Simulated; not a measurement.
The system is Ba2N.

```xyz
3
Lattice="2.0145 1.1631 7.4750 -2.0145 1.1631 7.4750 0.0000 -2.3261 7.4750" Properties=species:S:1:pos:R:3 pbc="T T T"
Ba    0.0000    0.0000   16.4494
Ba    0.0000    0.0000    5.9756
N     0.0000    0.0000    0.0000
```

| Quantity | Value |
| --- | --- |
| Program | unnamed code |
| Task | single point |
| Functional | PBE |
| Potentials or basis | built-in PAW |
| Cutoff | 420 eV (not typed: the program's choice for these potentials) |
| k mesh | 8 × 8 × 8 |
| Occupations | fermi-dirac, width 0.05 eV |
| Spin | no spin polarisation |

On this cell: pressure -0.1 GPa; largest force 0.122 eV/Å; band gap on the k mesh none (metal or under the smearing width).

The same run follows on a disturbed copy (atoms moved at random, drawn with an rms of 0.05 Å):

```
CELL_PARAMETERS angstrom
2.01450 1.16307 7.47500
-2.01450 1.16307 7.47500
0.00000 -2.32614 7.47500
ATOMIC_POSITIONS crystal
Ba 0.72997 0.74642 0.72360
Ba 0.26353 0.26839 0.26992
N 0.98505 0.99847 0.01901
```

Question: What does the disturbed cell give?

Answer: The energy (extrapolated to zero smearing) moves by +1.3 meV/atom; pressure 0.2 GPa; largest force 0.128 eV/Å; band gap on the k mesh none (metal or under the smearing width).

Forces on the atoms (eV/Å):
```
Ba   0.015 -0.100  0.027
Ba  -0.025 -0.005  0.047
N    0.009  0.105 -0.074
```

Stress tensor (GPa, compression positive):
```
 0.10 -0.03  0.09
-0.03  0.00 -0.21
 0.09 -0.21  0.45
```

Of two timed runs behind this (PBE single point; inputs of 3 atoms), the shorter took 3.2 s of wall time and the longer 19 s, on 2 threads of Arm Neoverse V2. Launch command: `dft run input.yaml --threads 2 --pin off --max-ram 5120MiB --backend cpu --events-out ev --progress --plain --runs-dir out`. The hosts were shared, so the times are rough. The program was a development build.
